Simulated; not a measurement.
Crystal: NaTiO2.

```
Ti Na O
1.0
     1.50659    0.86983    5.39905
    -1.50659    0.86983    5.39905
     0.00000   -1.73966    5.39905
Ti Na O
1 1 2
Cartesian
  0.0000 0.0000 8.0986
  0.0000 0.0000 0.0000
  0.0000 0.0000 3.8257
  0.0000 0.0000 12.3714
```

The cell comes from a database or a generator and needn't be the stable form of this composition.

Base run:

| Quantity | Value |
| --- | --- |
| Program | unnamed code |
| Functional | PBEsol |
| Potentials or basis | built-in PAW |
| Cutoff | 420 eV (not typed: the program's choice for these potentials) |
| k mesh | 10 × 10 × 10 |
| Occupations | fermi-dirac, width 0.05 eV |
| Spin | no spin polarisation |
| Hubbard terms | Ti d U = 2 eV |

Its results: band gap on the k mesh none (metal or under the smearing width); pressure -2.6 GPa; largest force 0.008 eV/Å.

Q: After a change of settings the same cell gave: band gap on the k mesh none (metal or under the smearing width); pressure -1.9 GPa; largest force 0.031 eV/Å. Which change was it?
A. hubbard terms from Ti d U = 2 eV to Ti d U = 3 eV
B. hubbard terms from Ti d U = 2 eV to none; hubbard projectors from ortho-atomic (the default) to none
C. hubbard terms from Ti d U = 2 eV to Ti d U = 1 eV

A: A.

Caveats: an odd number of electrons without spin polarisation forces a metal; a magnetic or distorted state may lie lower; U without spin polarisation on a metal has little footing; the PAW data sets come from PBE, with cores solved anew for the run's functional, which leaves a small shift of forces and pressure.

Time and hardware: 8 timed runs behind this (inputs of 4 atoms) needed 8.8 to 12 s of wall time each (median 12 s), on 2 threads of Arm Neoverse V2. Launch command: `dft run input.yaml --threads 2 --pin off --max-ram 5632MiB --backend cpu --events-out ev --progress --plain --runs-dir out`. The hosts were shared, and the program was a development build.
